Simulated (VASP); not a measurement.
NbRh:

```
Rh Nb
1.0
     2.84200    0.00000    0.00000
     0.00000    2.84200    0.00000
     0.00000    0.00000    3.80900
Rh Nb
1 1
Cartesian
  1.4210 1.4210 1.9045
  0.0000 0.0000 0.0000
```

| Item | Value |
| --- | --- |
| Program | VASP 6.6.1 |
| Task | single point |
| Functional | PBE |
| Potentials or basis | VASP PAW PBE potentials, release 64 (Rh_pv, Nb_sv) |
| Cutoff | 520 eV |
| k mesh | 9 × 9 × 7 |
| Occupations | fermi-dirac, width 0.05 eV |
| Spin | no spin polarisation |

On this cell: pressure 7.1 GPa; largest force under 0.003 eV/Å; band gap on the k mesh none (metal or under the smearing width).

The same run follows on a disturbed copy (atoms moved at random, drawn with an rms of 0.05 Å):

```
Rh Nb
1.0
     2.84200    0.00000    0.00000
     0.00000    2.84200    0.00000
     0.00000    0.00000    3.80900
Rh Nb
1 1
Direct
  0.49796 0.49400 0.50008
  0.99886 0.01433 0.98273
```

**Question.** What changes?

**Answer.** The energy (extrapolated to zero smearing) moves by +13.4 meV/atom; pressure 7.7 GPa; largest force 0.650 eV/Å; band gap on the k mesh none (metal or under the smearing width).

Forces on the atoms (eV/Å):
```
Rh   0.012  0.272 -0.590
Nb  -0.012 -0.272  0.590
```

Stress tensor (GPa, compression positive):
```
 6.57  0.00 -0.03
 0.00  6.45 -0.56
-0.03 -0.56 10.03
```

Run times: of two timed runs behind this (PBE single point; inputs of 2 atoms), the shorter needed 45 s of wall time and the longer 1.7 min, on one MPI rank of Intel Xeon Platinum 8488C (Sapphire Rapids). Launch command: `mpirun -np 1 vasp_std > vasp.out`. The hosts were shared with other jobs.
